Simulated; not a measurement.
## TiSi: the effect of functional

The system is TiSi.

```xyz
2
Lattice="3.7214 0.0000 0.0000 0.0000 1.7698 2.0958 0.0000 -1.7698 2.0958" Properties=species:S:1:pos:R:3 pbc="T T T"
Ti    0.0000    0.0000    0.1879
Si    1.8607    0.0000    2.3333
```

The cell comes from a database or a generator and needn't be the stable form of this composition.

The cell isn't the ideal one: volume scaled by 0.94.

Alike in all runs:

```yaml
Program: an electronic-structure code
Task: single point
Potentials_or_basis: all-electron LAPW, scalar-relativistic
Cutoff: 248 eV (chosen from the basis error)
Basis_error_allowed: 0.001 eV/atom
k_mesh: 7 × 10 × 10
Occupations: fermi-dirac, width 0.05 eV
Spin: no spin polarisation
```

```csv
functional,pressure (GPa),largest force (eV/Å)
LDA,0.6,0.05
PBEsol,?,?
r2SCAN,7.5,0.07
```

**Question.** What does the run with functional PBEsol give?

**Answer.** Pressure 4.6 GPa; largest force 0.06 eV/Å.

Timing: 3 timed runs behind this (inputs of 2 atoms) took 58 s to 2.4 min of wall time each, on one thread of Intel Xeon at 2.5 GHz (Skylake/Cascade Lake). The hosts were shared with other jobs. The program was a development build.
